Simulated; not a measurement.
Debugging a relaxation followed by a look at the electronic structure of Li₂S, space group Fm-3m (the Python package of the program (0.2.0)).

`pipeline_li2s.py`
```python
import dft as az
import numpy as np


def count_gap(report):
    # lowest empty less highest filled band, counting bands; zero where they overlap
    return max(report.get("gap_by_band_count_ev") or 0.0, 0.0)


def with_settings(crystal, spacing):
    return (
        crystal.calculation()
        .occupations("fixed")
        .functional("pbe")
        .basis(41 * az.Ry)
        .scf(extra_bands=-2)
        .kpoints(spacing=spacing)
    )


def main() -> None:
    crystal = (
        az.Lattice.of([0.0, 2.8445, 2.8445], [2.8445, 0.0, 2.8445], [2.8445, 2.8445, 0.0])
        .atom("Li", [0.25, 0.25, 0.25])
        .atom("Li", [0.75, 0.75, 0.75])
        .atom("S", [0.0, 0.0, 0.0])
    )

    relaxed = with_settings(crystal, 0.45).relax(cell=True, force_tolerance=0.02, max_steps=40).checkpoint(write="relax.run", compress=False).run()
    cell = np.asarray(relaxed.lattice.cell_ang)
    print("relaxed edges (A):", np.linalg.norm(cell, axis=1).round(4), " volume:", round(abs(np.linalg.det(cell)), 3), "A^3")
    for site in relaxed.lattice.sites:
        print(" ", site.symbol, np.round(site.position_frac, 4) + 0.0)

    final = az.Crystal.from_checkpoint("relax.run")
    outcome = with_settings(final, 0.34).functional("lda").stress().band_table().density_of_states(energy_step=0.05).run()
    report = outcome.report
    dos = outcome.density_of_states()
    print(f"pressure at the relaxed cell {np.trace(report['stress_gpa']) / 3:.3f} GPa, gap by band count {count_gap(report):.3f} eV")
    if count_gap(report) == 0:
        print("states/eV at the Fermi level:", round(float(np.interp(dos.fermi_ev, dos.energies_ev, dos.spin_summed_g_bin_mean_per_ev)), 3))


if __name__ == "__main__":
    main()
```

```console
$ python pipeline_li2s.py
Traceback (most recent call last):
  File "pipeline_li2s.py", line 45, in <module>
    main()
    ~~~~^^
  File "pipeline_li2s.py", line 29, in main
    relaxed = with_settings(crystal, 0.45).relax(cell=True, force_tolerance=0.02, max_steps=40).checkpoint(write="relax.run", compress=False).run()
  ...
dft.RefusalError: YAML parse error: error: line 18 column 18: invalid u64
  --> <input>:18:18
   |
16 |   xc: pbe
17 | scf:
18 |   n_extra_bands: -2
   |                  ^ invalid u64
19 |   occupations:
20 |     method: fixed
   |
```
(Library frames cut from the traceback.)

Find the fault and give the corrected script.

The fault: a negative count of extra bands. The correction:

`pipeline_li2s.py`:
```python
import dft as az
import numpy as np


def count_gap(report):
    # lowest empty less highest filled band, counting bands; zero where they overlap
    return max(report.get("gap_by_band_count_ev") or 0.0, 0.0)


def with_settings(crystal, spacing):
    return (
        crystal.calculation()
        .occupations("fixed")
        .functional("pbe")
        .basis(41 * az.Ry)
        .kpoints(spacing=spacing)
    )


def main() -> None:
    crystal = (
        az.Lattice.of([0.0, 2.8445, 2.8445], [2.8445, 0.0, 2.8445], [2.8445, 2.8445, 0.0])
        .atom("Li", [0.25, 0.25, 0.25])
        .atom("Li", [0.75, 0.75, 0.75])
        .atom("S", [0.0, 0.0, 0.0])
    )

    relaxed = with_settings(crystal, 0.45).relax(cell=True, force_tolerance=0.02, max_steps=40).checkpoint(write="relax.run", compress=False).run()
    cell = np.asarray(relaxed.lattice.cell_ang)
    print("relaxed edges (A):", np.linalg.norm(cell, axis=1).round(4), " volume:", round(abs(np.linalg.det(cell)), 3), "A^3")
    for site in relaxed.lattice.sites:
        print(" ", site.symbol, np.round(site.position_frac, 4) + 0.0)

    final = az.Crystal.from_checkpoint("relax.run")
    outcome = with_settings(final, 0.34).functional("lda").stress().band_table().density_of_states(energy_step=0.05).run()
    report = outcome.report
    dos = outcome.density_of_states()
    print(f"pressure at the relaxed cell {np.trace(report['stress_gpa']) / 3:.3f} GPa, gap by band count {count_gap(report):.3f} eV")
    if count_gap(report) == 0:
        print("states/eV at the Fermi level:", round(float(np.interp(dos.fermi_ev, dos.energies_ev, dos.spin_summed_g_bin_mean_per_ev)), 3))


if __name__ == "__main__":
    main()
```

With that change:

Running `python pipeline_li2s.py` prints:
```text
relaxed edges (A): [4.0347 4.0347 4.0347]  volume: 46.444 A^3
  Li [0.25 0.25 0.25]
  Li [0.75 0.75 0.75]
  S [0. 0. 0.]
DeckWarning: crystal.checkpoint: the structure is that of relax.run, a `relax` run, at its step 3: its result, under pbe at a charge of 0 e; 3 atoms read, 0 with a starting moment [...]
pressure at the relaxed cell -2.950 GPa, gap by band count 3.171 eV
```
(Warnings from the package without file and line, shortened.)

Notes:
- Along an axis with an odd division the mesh misses the point at one half; a gap read on a finite mesh is an upper bound on this functional's gap.
- Semilocal gaps usually lie well under measured ones.
- Of the deposited cell: the entry's cell lengths or inner coordinates differ somewhat from later room-temperature determinations.
- The crystal has a gap of about 3.17 eV on the mesh; bins of finite width blur the band edges.
- The starting cell is as deposited in a crystallographic database; the results hold for this polymorph, which needn't be the stable one.
- Levels are Kohn-Sham eigenvalues on this mesh.
- Where the second run takes another functional or mesh than the relaxation, its pressure isn't zero; pressure is positive in compression.
- The computed bands are complete only to about 6.0 eV above the Fermi level; beyond that the density of states is undercounted.
- Hardware and time: 4.2 s on 1 thread of Arm Neoverse V1, with other jobs on the host, peak memory 0.37 GiB.

(Lines on the test bed's own set-up are left out of the output.)
